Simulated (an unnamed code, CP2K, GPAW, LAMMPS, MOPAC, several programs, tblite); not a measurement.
# Many methods on one cell: InP (P6_3mc)

InP (P6_3mc) from a database structure, relaxed with r2SCAN in the unnamed code, was computed with several methods. Space group P6_3mc (No. 186), hexagonal; a = 4.170 Å, c = 6.845 Å in the conventional setting, 25.77 Å³ an atom. In has 4 P at 2.56 Å; P has 4 In at 2.56 Å. Spin-unpolarised throughout; all numbers are computed.

```xyz
4
Lattice="4.1704 0.0000 0.0000 -2.0852 3.6116 0.0000 0.0000 0.0000 6.8447" Properties=species:S:1:pos:R:3 pbc="T T T"
In    2.0852    1.2039    3.4240
In    0.0000    2.4078    0.0017
P     2.0852    1.2039    5.9875
P     0.0000    2.4078    2.5651
```

Gaps and times are for a single point on this cell; volume and bulk modulus come from each method's own relaxation or energy curve at fixed shape, which is too stiff where a cell has free coordinates or axes. Times are rough, from shared hosts (Arm Neoverse V2), and each method has its own mesh and cell size. A dagger marks a closed or tiny gap in a crystal that DFT finds insulating: a failure of the method or a wrong SCF state. A double dagger marks a value from a curve with shape and coordinates held. PM6 (MOPAC): levels, charges or heat of formation failed a check of plausibility, so no values are given. PM6 (MOPAC), PM7 (MOPAC), GFN2-xTB (tblite) treat a cluster of cells at its zone centre, which samples few k points: where these miss a band edge, the gap comes out too large for that reason alone. Gaps from k meshes are read at a limited set of points (mesh, symmetry points, PBE's band edges), so each method's own least gap may be somewhat smaller. Force fields have no electrons; where one was fitted to this phase, its volume and modulus reflect the fit. xTB and the PM methods were fitted mostly to molecules, and can miss a solid's gap by electronvolts. Minimal bases can be far off for gaps. GLLB-SC's gap includes the derivative discontinuity. d marks a direct gap, i an indirect one (no mark: not told apart).

| method | kind | gap (eV) | own volume (Å³/atom) | bulk modulus (GPa) | atoms computed | processor time |
| --- | --- | --- | --- | --- | --- | --- |
| InP.vashishta (LAMMPS) | force field | – | 25.84 | 64‡ | 4 | – |
| light PBE (260 eV and a coarse mesh) | light plane-wave | 0.68 d | – | – | 4 | 2.2 s |
| PM7 (MOPAC) | semi-empirical | 6.60 | – | – | 72 | – |
| GFN2-xTB (tblite) | tight binding | 0.12† | – | – | 72 | – |
| PM6 (MOPAC) | semi-empirical | – | – | – | 72 | – |
| PBE/SZV (CP2K) | small basis | 0.84 d | 27.74‡ | 58‡ | 4 | – |
| PBE | semilocal | 0.65 d | 26.45 | 59‡ | 4 | 13 s |
| PBE/DZVP (CP2K) | small basis | 0.60 d | 26.66‡ | 59‡ | 4 | – |
| r2SCAN | semilocal | 1.10 d | 25.77 | 68‡ | 4 | 30 s |
| PBE/single zeta (GPAW) | small basis | 0.72 d | – | – | 4 | – |
| GLLB-SC (GPAW) | model potential | 1.44 | – | – | 4 | – |

Against r2SCAN (1.10 eV) and with closed or daggered gaps left aside, the nearest gap at the points sampled is that of PBE/SZV (CP2K) (-0.26 eV) and the farthest that of PM7 (MOPAC) (+5.50 eV). r2SCAN is only a yardstick of convenience: semilocal gaps usually lie below measured ones, which GLLB-SC and hybrids aim to mend.

Volumes against r2SCAN's: InP.vashishta (LAMMPS) +0.3 %, PBE +2.6 %.

Runs without a result: GFN1-xTB (tblite) (single point).

Spin-orbit coupling is left out, which matters wherever the heavy atoms make up the band edges.
